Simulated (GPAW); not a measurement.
The system is SiO2.

```
CELL_PARAMETERS angstrom
3.97557 2.29530 2.61654
-3.97557 2.29530 2.61654
0.00000 -4.59060 2.61654
ATOMIC_POSITIONS crystal
Si 0.28433 0.50000 0.71567
Si 0.50000 0.71567 0.28433
Si 0.71567 0.28433 0.50000
O 0.33352 0.66648 0.00000
O 0.66648 0.00000 0.33352
O 0.00000 0.33352 0.66648
O 0.69051 0.50000 0.30949
O 0.50000 0.30949 0.69051
O 0.30949 0.69051 0.50000
```

The cell comes from a database or a generator and needn't be the stable form of this composition.

Base run:

- Program: GPAW 26.7.0
- Functional: BLYP
- Potentials or basis: PAW data sets generated in the run's folder for this functional
- Cutoff: 800 eV
- Basis: pw
- k mesh: 4 × 4 × 4
- Occupations: fermi-dirac, width 0.05 eV
- Spin: no spin polarisation

Its results: band gap on the k mesh 5.78 eV, direct; pressure 8.2 GPa; largest force 0.723 eV/Å.

Question: The run is repeated on the same cell with these changes: functional from BLYP to PBEsol. What comes out?

Answer: Band gap on the k mesh 5.78 eV, direct; pressure 4.8 GPa; largest force 0.563 eV/Å.

PBEsol binds more tightly than BLYP, so the same cell stands under less pressure.

Wall-clock times with 9 atoms in the input: BLYP single point, 66 s; PBEsol single point, 75 s. They ran on one thread of Arm Neoverse V2. This isn't a like-for-like benchmark. The hosts were shared with other jobs.
